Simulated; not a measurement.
SrHg under changes of volume

One of the cells (30.932 Å³/atom); the others are scaled copies at fixed shape and fractional positions:

```xyz
2
Lattice="3.9550 0.0000 0.0000 0.0000 3.9550 0.0000 0.0000 0.0000 3.9550" Properties=species:S:1:pos:R:3 pbc="T T T"
Hg    0.0000    0.0000    0.0000
Sr    1.9775    1.9775    1.9775
```

| Item | Value |
| --- | --- |
| Program | unnamed code |
| Functional | PBE |
| Potentials or basis | built-in PAW |
| Cutoff | 420 eV (not typed: the program's choice for these potentials) |
| k mesh | 7 × 7 × 7 |
| Occupations | fermi-dirac, width 0.05 eV |
| Spin | no spin polarisation |

| volume (Å³/atom) | energy over the lowest point (meV/atom) | pressure (GPa) |
| --- | --- | --- |
| 29.076 | 41.67 | 4.2 |
| 29.695 | 27.18 | 3.3 |
| 30.313 | 16.17 | 2.4 |
| 30.932 | 8.25 | 1.7 |
| 31.551 | 3.11 | 1.0 |
| 32.169 | ? | ? |
| 32.788 | 0.00 | -0.1 |

**Question.** What does the run at 32.169 Å³/atom give?

**Answer.** Energy over the lowest point 0.44 meV/atom; pressure 0.4 GPa.

Worked out: A Birch-Murnaghan fit of order 3 (a polynomial in V^(-2/3)) to the other rows has its minimum at 32.61 Å³/atom with B0 = V·E''(V) = 28 GPa and B' = 4.8. It gives 0.45 meV/atom at 32.169 Å³/atom, against the run's 0.44, and -dE/dV = 0.4 GPa, against 0.4.

Energies are extrapolated to zero smearing.

Timing: 7 timed runs behind this (PBE single point; inputs of 2 atoms) took 1.3 to 1.7 s of wall time each (median 1.4 s), on 2 threads of Intel Xeon at 2.7 GHz. Launch command: `dft run input.yaml --threads 2 --pin off --max-ram 5120MiB --backend cpu --events-out ev --progress --plain --runs-dir out`. The hosts were shared, so the times are rough. The program was a development build.
